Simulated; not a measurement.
CsI:

```
Cs I
1.0
     0.00000    3.90508    3.90508
     3.90508    0.00000    3.90508
     3.90508    3.90508    0.00000
Cs I
1 1
Direct
  0.00000 0.00000 0.00000
  0.50000 0.50000 0.50000
```

The cell comes from a database or a generator and needn't be the stable form of this composition.

```yaml
Program: an electronic-structure code
Task: relaxation of cell and atoms
Functional: RPBE
Dispersion: D4
Potentials_or_basis: all-electron LAPW, scalar-relativistic
Basis_error_allowed: 0.001 eV/atom
k_mesh: 6 × 6 × 6
Occupations: fermi-dirac, width 0.05 eV
Spin: no spin polarisation
```

At the start: volume 59.55 Å³/atom.

Task: Where does the relaxation end?

Result: Over 4 steps the energy falls by 2.5 meV/atom and the volume is 61.90 Å³/atom (+3.9 %); space group Fm-3m (No. 225, to 0.05 Å).

The path:
```csv
step,energy change (eV),largest force (eV/Å),volume (Å³)
1,0.0000,0.0000,119.10
2,-0.0026,0.0000,120.57
3,-0.0050,0.0000,123.80
4,-0.0050,0.0000,123.80
```

Final structure:
```yaml
crystal:
  lattice:
    - [0.00000, 3.95578, 3.95578]
    - [3.95578, 0.00000, 3.95578]
    - [3.95578, 3.95578, 0.00000]
  atoms:
    - { symbol: Cs, position: [0.00000, 0.00000, 0.00000] }
    - { symbol: I, position: [0.50000, 0.50000, 0.50000] }
```

The RPBE+D4 cell relaxation behind this (2 atoms in its input) took 8.6 s of wall time on one thread of Arm Neoverse V2, with a peak memory of 0.25 GiB. Command: `dft run input.yaml --threads 1 --pin off --max-ram 3072MiB --backend cpu --events-out ev --progress --plain --runs-dir out`. The host was shared, so the time is rough. The program was a development build.
